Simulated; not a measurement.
## SrIr2 (MgCu2-type structure)

**What was measured.** “Strong-coupling superconductivity of SrIr2 and SrRh2: Phonon engineering of metallic Ir and Rh”, 2021, arxiv:2108.03692 reports, for a powder of SrIr2 at 300 K: lattice constant a 7.7932 ± 0.0001 Å.

Level of theory: DFT, r²SCAN, scalar-relativistic, no spin polarisation; plane waves to 500 eV with PAW datasets, 6×6×6 k-mesh, Gaussian smearing of 0.05 eV. The datasets are the program's generated set soft_2.

Space group Fd-3m:1 (No. 227). a = 7.694 Å, b = 7.694 Å, c = 7.694 Å, α = 90.00°, β = 90.00°, γ = 90.00°
```tsv
atom	site	symmetry	x	y	z
Sr	8a	-43m	0.2500	0.2500	0.2500
Ir	16d	.-3m	0.1250	0.6250	0.1250
```

The compound is reported in the structure type of the start.

The cell above was scaled in volume, its shape and atoms being fixed by the lattice's symmetry. Energies are counted from the cell above.

Cell and atoms are those of this level's equilibrium.

| V (Å³/atom) | ΔE (meV/atom) | P from the stress (GPa) |
| --- | --- | --- |
| 18.216 | 17.11 | 7.40 |
| 18.595 | 4.25 | 3.55 |
| 18.975 | 0.00 | 0.12 |
| 19.354 | 3.44 | -2.94 |
| 19.734 | 13.71 | -5.67 |
| 20.303 | 40.33 | -9.20 |

Problem. Do the energies and the pressures agree? Compare −ΔE/ΔV between neighbouring points (1 meV/Å³ = 0.1602 GPa) with the mean of their pressures.

Solution. 
```csv
interval (Å³/atom),−ΔE/ΔV (GPa),mean P (GPa)
18.22 to 18.60,5.4,5.5
18.60 to 18.97,1.8,1.8
18.97 to 19.35,-1.5,-1.4
19.35 to 19.73,-4.3,-4.3
19.73 to 20.30,-7.5,-7.4
```
They differ by 0.06 GPa at most.

Problem. What do the two routes give for V0, B0 and B0′?

Solution. A third-order Birch–Murnaghan fit of the energies: V0 = 18.99 Å³/atom, B0 = 161 GPa, B0′ = 4.8. A polynomial of P in ln V, with B = −dP/d ln V at P = 0: V0 = 18.99 Å³/atom, B0 = 161 GPa, B0′ = 4.8.

B0·V0 = 161.3 GPa × 18.99 Å³ = 19.12 eV/atom sets the scale: near the minimum ΔE ≈ ½ B0 V0 x², with x = V/V0 − 1, and a pressure of 1.6 GPa squeezes the volume by about 1 %. At the ends of the curve: x = −4.1 % predicts 15.8 meV/atom and the run gives 17.1; x = +6.9 % predicts 45.9 meV/atom and the run gives 40.3. The lopsidedness is anharmonic: atoms resist being pushed together more than being pulled apart.

**Against experiment.** Measured lattice constant a of SrIr2: 7.7932 Å (300 K; powder; “Strong-coupling superconductivity of SrIr2 and SrRh2: Phonon engineering of metallic Ir and Rh”, 2021, arxiv:2108.03692). This calculation gives 7.694 Å (-1.3 %). The calculation is for a static lattice, without zero-point motion or thermal expansion.

Scalar-relativistic only: spin–orbit splittings of the heavy atoms' levels are missing.

SrIr2 comes out as a fairly stiff metal: its bulk modulus of 161 GPa lies far above that of elemental strontium but well below that of iridium. The likely reason is the Laves structure, in which iridium forms a network of corner-sharing tetrahedra with Ir–Ir contacts about as short as in the pure metal. Their 5d bonding resists compression, while the large, electropositive strontium atoms fill the cages and dilute the number of such bonds per volume.

The agreement between energies and stresses shows that the equation of state is internally consistent, not that the equilibrium volume is accurate. The lattice constant is 1.3 % below the measured one, and thermal expansion and zero-point motion, though they act in the right direction, would probably close only part of that gap. The remainder suggests some overbinding, from the functional, the datasets or the missing spin–orbit coupling, which this single comparison cannot separate. Uniform compression alone says nothing about resistance to shear or about the soft phonons relevant to superconductivity.

Cost: 6 of the runs behind this (r2SCAN single point; inputs of 6 atoms) took 2.1 to 19 s of wall time each (median 2.4 s), on 4 threads of Intel Xeon Platinum 8488C (Sapphire Rapids). Launch command: `dft run input.yaml --threads 4 --pin off --max-ram 7168MiB --backend cpu --events-out ev --progress --plain --runs-dir out`. The hosts were shared, and the program was a development build.
